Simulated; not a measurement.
AgB$_{2}$: strain energy, fitted

AgB$_{2}$, P6/mmm, a = 3.006 Å, c = 3.948 Å. The structure is a COD entry; whether it is the stable form wasn't checked. The program: PBEsol, PAW, 420 eV, Γ-centred 18×18×14 mesh on 3 atoms, Gaussian smearing 0.10 eV; no spin polarisation. Series: biaxial strain in the a-b plane, c and atoms relaxed; x is the strain in per cent. y is the free energy over the unstrained cell, V0 = 10.299 Å³/atom.

| x (%) | y (meV/atom) |
| --- | --- |
| -3.0 | ? |
| -2.0 | 12.01 |
| -1.0 | 3.07 |
| 0.0 | 0.00 |
| 1.0 | 2.34 |
| 2.0 | 9.80 |
| 3.0 | 22.00 |

Problem. Fit y = c2 x² + c3 x³ to the other rows, turn c2 into a modulus, and predict the missing energy.

Solution. Least squares on the rows shown. y = 2.7632 x² − 0.11161 x³. In eV per unit strain² c2 is 27.63; M is the biaxial modulus (E = M V0 ε²): 27.63 × 160.2 / (10.299) = 430 GPa. With a term in x⁴ added, the coefficient of x² becomes 2.626, 5 % less, which shows how far this figure hangs on the form. At x = -3.0 the fit asked for gives 27.88 meV/atom. The run gave 27.39 meV/atom, so the fit is 0.49 meV/atom too high, 1.8 % of the span of the series, against an rms of 0.24 meV/atom on the fitted rows. The row lies outside the fitted range. With a term in x⁴ added, a fit to the same known rows predicts 29.56 meV/atom, further off still.

Wall-clock times with 3 atoms in the input, where recorded: PBEsol single point, 7.9 s on one thread of Arm Neoverse V1; PBEsol cell relaxation (6 runs), 26 to 42 s each on one thread of Arm Neoverse V2. The times give a sense of scale, and aren't a controlled comparison. The hosts were shared with other jobs. The program was a development build.
